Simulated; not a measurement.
Clean, relaxed (001) surface of YOF, space group R-3m (No. 166) (top face towards +c; atoms held fixed, by place in the list: 1, 2, 3, 4, 5, 6):

```xyz
12
Lattice="3.8195 0.0000 0.0000 -1.9098 3.3078 0.0000 0.0000 0.0000 28.3351" Properties=species:S:1:pos:R:3 pbc="T T T"
F     0.0000    0.0000    8.5000
Y     0.0000    2.2052    9.5655
O     1.9098    1.1026   10.1256
O     0.0000    2.2052   11.8399
Y     1.9098    1.1026   12.3999
F     0.0000    0.0000   13.4655
F     1.9098    1.1026   14.8728
Y     0.0000    0.0000   15.9387
O     0.0000    2.2052   16.5031
O     0.0000    0.0000   18.1913
Y     0.0000    2.2052   18.7567
F     1.9098    1.1026   19.8380
```

Computed with DFT PBE, scalar-relativistic, plane waves, PAW. Plane waves to 420 eV, a k mesh through Γ of 9×9×1 on the computed 12-atom cell and Gaussian smearing (0.05 eV); no spin polarisation. A dipole correction removes the field between periodic images along c.

With the adsorbate the run is spin-polarised, so any moments that the slab's own atoms take up count into E_ads.

E_ads counts from the clean slab and the free adsorbate (spin-polarised where it has unpaired electrons); negative means bound. With the adsorbate the cell is lengthened along c to keep the vacuum.

(1) CH is put at the bridge (F-F) at (0.17, 0.83) site, one adsorbate per 12.6 Å². What structure does it relax to?

Each end is the local minimum or symmetric point that its start leads to.

Results:

(1) E_ads = -0.78 eV. Contacts: C–F 2.06 Å, C–Y 2.42 Å. Bonds within the adsorbate: C–H 1.11 Å.

```
CELL_PARAMETERS angstrom
3.81950 0.00000 0.00000
-1.90975 3.30779 0.00000
0.00000 0.00000 31.43510
ATOMIC_POSITIONS crystal
F 0.00000 0.00000 0.27040
Y 0.33333 0.66667 0.30430
O 0.66667 0.33333 0.32211
O 0.33333 0.66667 0.37665
Y 0.66667 0.33333 0.39446
F 0.00000 0.00000 0.42836
F 0.66682 0.33318 0.47294
Y 0.00101 0.99899 0.50683
O 0.33371 0.66629 0.52456
O 0.00041 0.99959 0.58002
Y 0.34325 0.65675 0.59800
F 0.63963 0.36037 0.64183
C 0.17024 0.82976 0.66585
H 0.02675 0.97325 0.68422
```

Wall-clock times, where recorded: PBE cell relaxation (6 atoms), 19 s on one thread; PBE relaxation (4 runs, 2 to 14 atoms), 36 s to 14 min each on 1 to 2 threads. They ran on various Arm Neoverse and Intel Xeon processors (where recorded). Launch command of the longest: `dft run input.yaml --threads 2 --pin off --max-ram 5120MiB --backend cpu --events-out ev --progress --plain --runs-dir out`. Each time covers all that its run computed. Some hosts were shared, so the times are rough. The program was a development build.
